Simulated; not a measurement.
Si:

```
CELL_PARAMETERS angstrom
0.00000 2.72185 2.72185
2.72185 0.00000 2.72185
2.72185 2.72185 0.00000
ATOMIC_POSITIONS crystal
Si 0.50000 0.50000 0.50000
Si 0.75000 0.75000 0.75000
```

Base run:

| Item | Value |
| --- | --- |
| Program | unnamed code |
| Functional | PBE0 |
| Potentials or basis | built-in PAW |
| Cutoff | 420 eV (not typed: the program's choice for these potentials) |
| k mesh | 6 × 6 × 6 |
| Occupations | fermi-dirac, width 0.05 eV |
| Spin | no spin polarisation |

Its results: band gap on the k mesh 1.95 eV, indirect (least direct gap 3.97 eV); pressure -0.3 GPa.

Question: The run is repeated on the same cell with these changes: functional from PBE0 to HSE06. What comes out?

Answer: Band gap on the k mesh 1.29 eV, indirect (least direct gap 3.31 eV); pressure -0.2 GPa.

Caveats: the k mesh misses the band edges, so the gap on the mesh is wider than the one along the path; the PAW data sets come from PBE, with cores solved anew for the run's functional, which leaves a small shift of forces and pressure; the thresholds are loose for stress.

Wall-clock times with 2 atoms in the input: HSE06 band structure, 31 s; PBE0 band structure, 61 s. They ran on one NVIDIA H100 GPU, with 2 threads of AMD EPYC 7R13 (Zen 3). This isn't a like-for-like benchmark. The hosts were shared with other jobs. The program was a development build.
